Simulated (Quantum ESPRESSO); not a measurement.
# Pb (Fm-3m) in Quantum ESPRESSO: a series of runs

One crystal, Pb, is run at these levels: vdW-DF; tasks: single point, equation of state.

Everything below comes from runs of Quantum ESPRESSO 7.5. Logs are shortened: lines on timing, memory, paths and dates and some standing lists are left out, and cuts for length are marked.

### Step 1. The crystal as given

It takes space group Fm-3m (No. 225, cubic). Conventional cell: a = 4.950 Å, b = 4.950 Å, c = 4.950 Å, α = 90.00°, β = 90.00°, γ = 90.00°. Pb (site symmetry m-3m) is surrounded by 12 Pb at 3.50 Å.

### Step 2. Single point, vdW-DF, 28.50 Å³/atom

Contents of pw.in:

```
&CONTROL
  calculation = 'scf'
  prefix = 'pwscf'
  outdir = './tmp'
  pseudo_dir = './pseudo'
  tprnfor = .true.
  tstress = .true.
  disk_io = 'nowf'
/
&SYSTEM
  ibrav = 0
  nat = 1
  ntyp = 1
  ecutwfc = 56
  nbnd = 13
  input_dft = 'vdw-df'
  occupations = 'smearing'
  smearing = 'fd'
  degauss = 0.00367493
/
&ELECTRONS
  conv_thr = 2d-10
  electron_maxstep = 120
  mixing_beta = 0.5
/
ATOMIC_SPECIES
Pb   207.2000 Pb.upf
CELL_PARAMETERS angstrom
   0.0000000000    2.4244952108    2.4244952108
   2.4244952108    0.0000000000    2.4244952108
   2.4244952108    2.4244952108    0.0000000000
ATOMIC_POSITIONS crystal
Pb     0.0000000000    0.0000000000    0.0000000000
K_POINTS automatic
9 9 9 0 0 0
```

Potentials or basis: PseudoDojo 0.4.1 SR PBE standard.

The run is started by

```
OMP_NUM_THREADS=1 pw.x -in pw.in > pw.out
```

pw.out:

```text
This program is part of the open-source Quantum ESPRESSO suite
     for quantum simulation of materials; please cite
         "P. Giannozzi et al., J. Phys.:Condens. Matter 21 395502 (2009);
         "P. Giannozzi et al., J. Phys.:Condens. Matter 29 465901 (2017);
         "P. Giannozzi et al., J. Chem. Phys. 152 154105 (2020);
     in publications or presentations arising from this work. More details at

     IMPORTANT: XC functional enforced from input :
     Exchange-correlation= VDW-DF
                           (   1   4   4   0   1   0   0)
     Any further DFT definition will be discarded
     Please, verify this is what you really want

     Message from routine setup:
     using ibrav=0 with symmetry is DISCOURAGED, use correct ibrav instead

     G-vector sticks info
     --------------------
     sticks:   dense  smooth     PW     G-vecs:    dense   smooth      PW
     Sum         649     649    199                10969    10969    1917

     Using Slab Decomposition

     bravais-lattice index     =            0
     lattice parameter (alat)  =       6.4794  a.u.
     unit-cell volume          =     192.3493 (a.u.)^3
     number of atoms/cell      =            1
     number of atomic types    =            1
     number of electrons       =        14.00
     number of Kohn-Sham states=           13
     kinetic-energy cutoff     =      56.0000  Ry
     charge density cutoff     =     224.0000  Ry
     scf convergence threshold =      2.0E-10
     mixing beta               =       0.5000
     number of iterations used =            8  plain     mixing
     Exchange-correlation= VDW-DF
                           (   1   4   4   0   1   0   0)

     celldm(1)=   6.479406  celldm(2)=   0.000000  celldm(3)=   0.000000
     celldm(4)=   0.000000  celldm(5)=   0.000000  celldm(6)=   0.000000

     crystal axes: (cart. coord. in units of alat)
               a(1) = (   0.000000   0.707107   0.707107 )
               a(2) = (   0.707107   0.000000   0.707107 )
               a(3) = (   0.707107   0.707107   0.000000 )

     reciprocal axes: (cart. coord. in units 2 pi/alat)
               b(1) = ( -0.707107  0.707107  0.707107 )
               b(2) = (  0.707107 -0.707107  0.707107 )
               b(3) = (  0.707107  0.707107 -0.707107 )

     PseudoPot. # 1 for Pb read from file:
     Pb.upf
     Pseudo is Norm-conserving + core correction, Zval = 14.0
     Generated using ONCVPSP code by D. R. Hamann
     Using radial grid of 1678 points,  6 beta functions with:
                l(1) =   0
                l(2) =   0
                l(3) =   1
                l(4) =   1
                l(5) =   2
                l(6) =   2

     atomic species   valence    mass     pseudopotential
     Pb               14.00   207.20000     Pb( 1.00)

     48 Sym. Ops., with inversion, found

   Cartesian axes

     site n.     atom                  positions (alat units)
         1        Pb     tau(   1) = (   0.0000000   0.0000000   0.0000000  )

     number of k points=    35  Fermi-Dirac smearing, width (Ry)=  0.0037
                       cart. coord. in units 2pi/alat
        k(    1) = (   0.0000000   0.0000000   0.0000000), wk =   0.0027435
        k(    2) = (   0.0785674   0.0785674  -0.0785674), wk =   0.0219479
        k(    3) = (   0.1571348   0.1571348  -0.1571348), wk =   0.0219479
        k(    4) = (   0.2357023   0.2357023  -0.2357023), wk =   0.0219479
        k(    5) = (   0.3142697   0.3142697  -0.3142697), wk =   0.0219479
        k(    6) = (   0.1571348   0.0000000  -0.0000000), wk =   0.0164609
[... 27 lines left out ...]
        k(   34) = (  -0.0000000  -0.4714045   0.6285394), wk =   0.0658436
        k(   35) = (  -0.0785674  -0.3928371   0.7071068), wk =   0.0658436

     Dense  grid:    10969 G-vectors     FFT dimensions: (  32,  32,  32)

     Initial potential from superposition of free atoms

     starting charge      13.9979, renormalised to      14.0000

     %%%%%%%%%%%%%%%%%%%%%%%%%%%%%%%%%%%%%%%%%%%%%%%%%%%%%%%%%%%%%%%%%%%%%%%%
     %                                                                      %
     % You are using vdW-DF, which was implemented by the Thonhauser group. %
     % Please cite the following two papers that made this development      %
     % possible and the two reviews that describe the various versions:     %
     %                                                                      %
     %   T. Thonhauser et al., PRL 115, 136402 (2015).                      %
     %   T. Thonhauser et al., PRB 76, 125112 (2007).                       %
     %   K. Berland et al., Rep. Prog. Phys. 78, 066501 (2015).             %
     %   D.C. Langreth et al., J. Phys.: Condens. Matter 21, 084203 (2009). %
     %                                                                      %
     % If you are calculating stress with vdW-DF, please also cite:         %
     %                                                                      %
     %   R. Sabatini et al., J. Phys.: Condens. Matter 24, 424209 (2012).   %
     %                                                                      %
     %%%%%%%%%%%%%%%%%%%%%%%%%%%%%%%%%%%%%%%%%%%%%%%%%%%%%%%%%%%%%%%%%%%%%%%%

     %%%%%%%%%%%%%%%%%%%%%%%%%%%%%%%%%%%%%%%%%%%%%%%%%%%%%%%%%%%%%%%%%%%%%%%%
     %                                                                      %
     %  vdW-DF NEWS:                                                        %
     %                                                                      %
     %  * vdW-DF3 is now available. DOI: 10.1021/acs.jctc.0c00471           %
     %    use with input_dft = 'vdW-DF3-opt1' or 'vdW-DF3-opt2'             %
     %                                                                      %
     %  * Unscreened and range-separated hybrid vdW-DF-cx functionals       %
     %    DOI: 10.1063/1.4986522 and 10.1088/1361-648X/ac2ad2               %
     %    use with input_dft = 'vdW-DF-cx0'    and 'vdW-DF-ahcx'            %
     %  * Unscreened and range-separated hybrid vdW-DF2-b86r functionals    %
     %    DOI: 10.1063/1.4986522 and DOI: 10.1103/PhysRevX.12.041003        %
     %    use with input_dft = 'vdW-DF2-br0' and 'vdW-DF2-ahbr'             %
     %                                                                      %
     %%%%%%%%%%%%%%%%%%%%%%%%%%%%%%%%%%%%%%%%%%%%%%%%%%%%%%%%%%%%%%%%%%%%%%%%

     Starting wfcs are    9 randomized atomic wfcs +    4 random wfcs

     Self-consistent Calculation

     iteration #  1     ecut=    56.00 Ry     beta= 0.50
     Davidson diagonalization with overlap
     ethr =  1.00E-02,  avg # of iterations =  5.2

     Threshold (ethr) on eigenvalues was too large:
     Diagonalizing with lowered threshold

     Davidson diagonalization with overlap
     c_bands:  1 eigenvalues not converged
     ethr =  8.20E-06,  avg # of iterations =  8.0

     total energy              =    -141.34142031 Ry
     estimated scf accuracy    <       0.00113171 Ry

     iteration #  2     ecut=    56.00 Ry     beta= 0.50
     Davidson diagonalization with overlap
     ethr =  8.08E-06,  avg # of iterations =  2.0

     total energy              =    -141.34158795 Ry
     estimated scf accuracy    <       0.00007658 Ry

     iteration #  3     ecut=    56.00 Ry     beta= 0.50
     Davidson diagonalization with overlap
     ethr =  5.47E-07,  avg # of iterations =  2.2

     total energy              =    -141.34160169 Ry
     estimated scf accuracy    <       0.00001210 Ry

     iteration #  4     ecut=    56.00 Ry     beta= 0.50
     Davidson diagonalization with overlap
     ethr =  8.64E-08,  avg # of iterations =  2.0

     total energy              =    -141.34160295 Ry
     estimated scf accuracy    <       0.00000016 Ry

     iteration #  5     ecut=    56.00 Ry     beta= 0.50
     Davidson diagonalization with overlap
     ethr =  1.17E-09,  avg # of iterations =  2.1

     total energy              =    -141.34160300 Ry
     estimated scf accuracy    <       0.00000002 Ry

     iteration #  6     ecut=    56.00 Ry     beta= 0.50
     Davidson diagonalization with overlap
     ethr =  1.25E-10,  avg # of iterations =  2.0

     total energy              =    -141.34160300 Ry
     estimated scf accuracy    <          1.2E-09 Ry

     iteration #  7     ecut=    56.00 Ry     beta= 0.50
     Davidson diagonalization with overlap
     ethr =  8.72E-12,  avg # of iterations =  1.6

     total energy              =    -141.34160300 Ry
     estimated scf accuracy    <          3.4E-10 Ry

     iteration #  8     ecut=    56.00 Ry     beta= 0.50
     Davidson diagonalization with overlap
     ethr =  2.45E-12,  avg # of iterations =  2.0

     End of self-consistent calculation

          k = 0.0000 0.0000 0.0000 (  1363 PWs)   bands (ev):

    -4.8427  -4.8427  -4.8427  -4.6774  -4.6774   0.2417  20.2481  20.2481
    20.2481  22.8659  24.8754  25.5225  25.5225

          k = 0.0786 0.0786-0.0786 (  1372 PWs)   bands (ev):

    -4.8438  -4.8234  -4.8234  -4.6776  -4.6776   0.4933  17.8252  19.9479
    19.9479  22.4474  25.7079  26.0643  26.0644

          k = 0.1571 0.1571-0.1571 (  1369 PWs)   bands (ev):

    -4.8516  -4.8006  -4.8006  -4.6512  -4.6512   1.2494  14.1956  19.3135
    19.3135  22.1171  25.0834  25.7152  25.7152

          k = 0.2357 0.2357-0.2357 (  1362 PWs)   bands (ev):

    -4.8675  -4.8121  -4.8121  -4.5818  -4.5818   2.4717  10.9062  18.7086
    18.7086  22.0299  23.7397  24.7418  24.7418

          k = 0.3143 0.3143-0.3143 (  1371 PWs)   bands (ev):

    -4.8813  -4.8280  -4.8280  -4.5270  -4.5270   3.8526   8.4669  18.3510
    18.3510  22.2013  22.8457  24.2478  24.2478

          k = 0.1571 0.0000-0.0000 (  1371 PWs)   bands (ev):

    -4.8656  -4.8028  -4.8028  -4.7018  -4.6605   0.5770  18.6006  19.0014
    19.0014  21.9228  24.6519  27.1713  27.1719

          k = 0.2357 0.0786-0.0786 (  1352 PWs)   bands (ev):

    -4.8766  -4.7748  -4.7673  -4.7095  -4.6323   1.1648  15.4430  18.1286
    18.7133  22.0714  23.3271  26.4539  27.7942

          k = 0.3143 0.1571-0.1571 (  1365 PWs)   bands (ev):

    -4.8761  -4.7948  -4.7684  -4.6555  -4.5699   2.2367  12.0925  17.5803
    17.8568  21.4996  24.3448  26.4125  26.5369

          k = 0.3928 0.2357-0.2357 (  1368 PWs)   bands (ev):

    -4.8746  -4.8180  -4.7872  -4.5888  -4.5214   3.6234   9.3481  16.9637
    17.4726  21.1418  24.5229  25.5539  26.1369

          k =-0.2357-0.3928 0.3928 (  1371 PWs)   bands (ev):
[... 99 lines left out ...]
          k =-0.1571-0.4714 0.6285 (  1365 PWs)   bands (ev):

    -4.9031  -4.8237  -4.6808  -4.5896  -4.5188   4.7215  10.3258  12.9468
    14.7541  21.1627  23.9599  26.3397  30.8160

          k =-0.0786-0.3928 0.5500 (  1363 PWs)   bands (ev):

    -4.8743  -4.7714  -4.6909  -4.6451  -4.5268   5.1954   9.8257  12.0969
    15.0450  21.5519  25.4584  27.2543  27.9356

          k =-0.0000-0.3143 0.4714 (  1356 PWs)   bands (ev):

    -4.8416  -4.8062  -4.7116  -4.6014  -4.5815   4.2688  10.8974  12.3178
    16.0187  22.1695  24.9390  25.4001  29.8578

          k =-0.0786-0.5500 0.7071 (  1364 PWs)   bands (ev):

    -4.9726  -4.8916  -4.5872  -4.5388  -4.4910   5.3098   9.8839  13.4486
    13.8190  20.2259  21.2272  29.3229  31.6240

          k =-0.0000-0.4714 0.6285 (  1365 PWs)   bands (ev):

    -4.9197  -4.8363  -4.6325  -4.5996  -4.4926   5.7037  10.0303  11.6379
    14.0550  20.9339  23.7631  28.2233  28.6802

          k =-0.0786-0.3928 0.7071 (  1366 PWs)   bands (ev):

    -4.8368  -4.8195  -4.7243  -4.6162  -4.4918   5.5665  10.5618  11.5409
    13.3073  23.3452  24.4573  25.5334  27.6445

     the Fermi energy is    12.3177 ev

!    total energy              =    -141.34160300 Ry
     estimated scf accuracy    <          7.2E-11 Ry
     smearing contrib. (-TS)   =      -0.00023091 Ry
     internal energy E=F+TS    =    -141.34137210 Ry

     The total energy is F=E-TS. E is the sum of the following terms:
     one-electron contribution =     -26.90072295 Ry
     hartree contribution      =      24.25131828 Ry
     xc contribution           =     -40.62287553 Ry
     ewald contribution        =     -98.06909190 Ry

     convergence has been achieved in   8 iterations

     Forces acting on atoms (cartesian axes, Ry/au):

     atom    1 type  1   force =     0.00000000    0.00000000    0.00000000

     Total force =     0.000000     Total SCF correction =     0.000000

     Computing stress (Cartesian axis) and pressure

          total   stress  (Ry/bohr**3)                   (kbar)     P=       90.91
   0.00061801  -0.00000000  -0.00000000           90.91       -0.00       -0.00
  -0.00000000   0.00061801   0.00000000           -0.00       90.91        0.00
  -0.00000000   0.00000000   0.00061801           -0.00        0.00       90.91

=------------------------------------------------------------------------------=
   JOB DONE.
=------------------------------------------------------------------------------=
```

Run time: 66 s. Hardware: 1 thread of Arm Neoverse V1, shared host; peak memory 0.06 GiB.

Results:

```
Free energy            : -1923.0505 eV
Pressure               : 9.1 GPa
Band gap on the k mesh : none (metal or under the smearing width)
```

Caveat: the potentials were made for another functional, which shifts forces and pressure.

### Step 3. Single point, vdW-DF, 29.11 Å³/atom

Edit pw.in of step 2 so:

```diff
@@ -28,5 +28,5 @@
 CELL_PARAMETERS angstrom
-   0.0000000000    2.4244952108    2.4244952108
-   2.4244952108    0.0000000000    2.4244952108
-   2.4244952108    2.4244952108    0.0000000000
+   0.0000000000    2.4415696833    2.4415696833
+   2.4415696833    0.0000000000    2.4415696833
+   2.4415696833    2.4415696833    0.0000000000
 ATOMIC_POSITIONS crystal
```

Potentials or basis: PseudoDojo 0.4.1 SR PBE standard.

The run is started by

```
OMP_NUM_THREADS=1 pw.x -in pw.in > pw.out
```

Wall time 65 s (1 thread of Arm Neoverse V1, shared host); peak memory 0.06 GiB.

Results (log left out):

| Property | Result |
| --- | --- |
| Free energy | -1923.0820 eV |
| Pressure | 7.6 GPa |
| Band gap on the k mesh | none (metal or under the smearing width) |

Caveat: the potentials were made for another functional, which shifts forces and pressure.

### Step 4. Single point, vdW-DF, 29.72 Å³/atom

Edit pw.in of step 3 so:

```diff
@@ -28,5 +28,5 @@
 CELL_PARAMETERS angstrom
-   0.0000000000    2.4415696833    2.4415696833
-   2.4415696833    0.0000000000    2.4415696833
-   2.4415696833    2.4415696833    0.0000000000
+   0.0000000000    2.4584086270    2.4584086270
+   2.4584086270    0.0000000000    2.4584086270
+   2.4584086270    2.4584086270    0.0000000000
 ATOMIC_POSITIONS crystal
```

The run is started by

```
OMP_NUM_THREADS=1 pw.x -in pw.in > pw.out
```

Wall time 66 s (1 thread of Arm Neoverse V1, shared host); peak memory 0.07 GiB.

The run converged. Its results:

```yaml
Free_energy: -1923.1081 eV
Pressure: 6.2 GPa
Band_gap_on_the_k_mesh: none (metal or under the smearing width)
```

Caveat: the potentials were made for another functional, which shifts forces and pressure.

### Step 5. Single point, vdW-DF, 30.32 Å³/atom

Edit pw.in of step 4 so:

```diff
@@ -28,5 +28,5 @@
 CELL_PARAMETERS angstrom
-   0.0000000000    2.4584086270    2.4584086270
-   2.4584086270    0.0000000000    2.4584086270
-   2.4584086270    2.4584086270    0.0000000000
+   0.0000000000    2.4750200000    2.4750200000
+   2.4750200000    0.0000000000    2.4750200000
+   2.4750200000    2.4750200000    0.0000000000
 ATOMIC_POSITIONS crystal
```

The run is started by

```
OMP_NUM_THREADS=1 pw.x -in pw.in > pw.out
```

Run time: 66 s. Hardware: 1 thread of Arm Neoverse V1, shared host; peak memory 0.07 GiB.

It converged, with:

| Quantity | Value |
| --- | --- |
| Free energy | -1923.1294 eV |
| Pressure | 5.0 GPa |
| Band gap on the k mesh | none (metal or under the smearing width) |

Caveat: the potentials were made for another functional, which shifts forces and pressure.

### Step 6. Single point, vdW-DF, 30.93 Å³/atom

Edit pw.in of step 5 so:

```diff
@@ -28,5 +28,5 @@
 CELL_PARAMETERS angstrom
-   0.0000000000    2.4750200000    2.4750200000
-   2.4750200000    0.0000000000    2.4750200000
-   2.4750200000    2.4750200000    0.0000000000
+   0.0000000000    2.4914113386    2.4914113386
+   2.4914113386    0.0000000000    2.4914113386
+   2.4914113386    2.4914113386    0.0000000000
 ATOMIC_POSITIONS crystal
```

Potentials or basis: PseudoDojo 0.4.1 SR PBE standard.

The run is started by

```
OMP_NUM_THREADS=1 pw.x -in pw.in > pw.out
```

It took 66 s on 1 thread of Arm Neoverse V1, shared host; peak memory 0.07 GiB.

Results (log left out):

| Property | Result |
| --- | --- |
| Free energy | -1923.1465 eV |
| Pressure | 4.0 GPa |
| Band gap on the k mesh | none (metal or under the smearing width) |

Caveat: the potentials were made for another functional, which shifts forces and pressure.

### Step 7. Single point, vdW-DF, 31.54 Å³/atom

Edit pw.in of step 6 so:

```diff
@@ -28,5 +28,5 @@
 CELL_PARAMETERS angstrom
-   0.0000000000    2.4914113386    2.4914113386
-   2.4914113386    0.0000000000    2.4914113386
-   2.4914113386    2.4914113386    0.0000000000
+   0.0000000000    2.5075897876    2.5075897876
+   2.5075897876    0.0000000000    2.5075897876
+   2.5075897876    2.5075897876    0.0000000000
 ATOMIC_POSITIONS crystal
```

The run is started by

```
OMP_NUM_THREADS=1 pw.x -in pw.in > pw.out
```

Wall time 67 s (1 thread of Arm Neoverse V1, shared host); peak memory 0.07 GiB.

The run converged. Its results:

| Item | Value |
| --- | --- |
| Free energy | -1923.1597 eV |
| Pressure | 3.0 GPa |
| Band gap on the k mesh | none (metal or under the smearing width) |

Caveat: the potentials were made for another functional, which shifts forces and pressure.

### Step 8. Single point, vdW-DF, 32.14 Å³/atom

Edit pw.in of step 7 so:

```diff
@@ -28,5 +28,5 @@
 CELL_PARAMETERS angstrom
-   0.0000000000    2.5075897876    2.5075897876
-   2.5075897876    0.0000000000    2.5075897876
-   2.5075897876    2.5075897876    0.0000000000
+   0.0000000000    2.5235621278    2.5235621278
+   2.5235621278    0.0000000000    2.5235621278
+   2.5235621278    2.5235621278    0.0000000000
 ATOMIC_POSITIONS crystal
```

The run is started by

```
OMP_NUM_THREADS=1 pw.x -in pw.in > pw.out
```

It took 72 s on 1 thread of Arm Neoverse V1, shared host; peak memory 0.08 GiB.

It converged, with:

```yaml
Free_energy: -1923.1694 eV
Pressure: 2.1 GPa
Band_gap_on_the_k_mesh: none (metal or under the smearing width)
```

Caveat: the potentials were made for another functional, which shifts forces and pressure.

### Step 9. Equation of state, vdW-DF

Potentials or basis: PseudoDojo 0.4.1 SR PBE standard.

This step only gathers the single runs of the series.

What came out:

```yaml
Equilibrium_volume: "34.06 Å³/atom (rough: see the caveat)"
Bulk_modulus: 32 GPa (rough)
```

Energy against volume, from the lowest point:
| volume (Å³/atom) | energy (meV/atom) |
| --- | --- |
| 28.503 | 118.95 |
| 29.110 | 87.42 |
| 29.716 | 61.30 |
| 30.323 | 40.00 |
| 30.929 | 22.96 |
| 31.535 | 9.74 |
| 32.142 | 0.00 |

Caveat: the potentials were made for another functional, which shifts forces and pressure; the minimum lies near or beyond the end of the volumes run.
